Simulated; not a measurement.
# Relaxing holmium (hcp)

Level of theory: DFT, LDA (PW92), plane waves (420 eV) with PAW, scalar-relativistic. (PAW data from PBE, frozen cores regenerated.)

k-point mesh 10×10×6, Fermi-Dirac smearing 0.05 eV, starting moments 4.00 ×2 μB. Cell and atoms relax.

Starting structure:

```yaml
crystal:
  lattice:
    - [3.5772988408, 0.0, 0.0]
    - [-1.7886494204, 3.0980316731, 0.0]
    - [0.0, 0.0, 5.6158]
  atoms:
    - { symbol: Ho, position: [0.3333333333, 0.6666666667, 0.25], spin: 4.0 }
    - { symbol: Ho, position: [0.6666666667, 0.3333333333, 0.75], spin: 4.0 }
hamiltonian:
  xc: lda
  pseudopotentials:
    kind: paw
    paw:
      Ho: "pseudopotentials/Ho.paw"
basis:
  ecutwfc: 420
  fft_grid_basis: typed
kpoints:
  mp_grid: { grid: [10, 10, 6], shift: [0, 0, 0] }
magnetization:
  spin_polarized: true
scf:
  occupations: { method: fermi_dirac, width: 0.05 }
relax:
  max_steps: 60
  f_tol: 0.01
  cell: {}
```

Question: What cell does the relaxation end in?

Answer: P6_3/mmc (spin ignored) with a = 3.435 Å, c = 5.515 Å (c/a = 1.605); 28.18 Å³ per atom against 31.12 at the start (-9.4 %).

Question: How much energy does the relaxation gain?

Answer: 26.4 meV per atom.

Question: Which magnetic state does it end in?

Answer: ferromagnetic, net 3.53 μB per atom; moments 3.53 ×2 μB.

The f occupation was not exhaustively searched.

Time and hardware: the run behind this (2 atoms in its input) needed 49 s (wall time) on 4 threads (processor not recorded). The program was a development build.
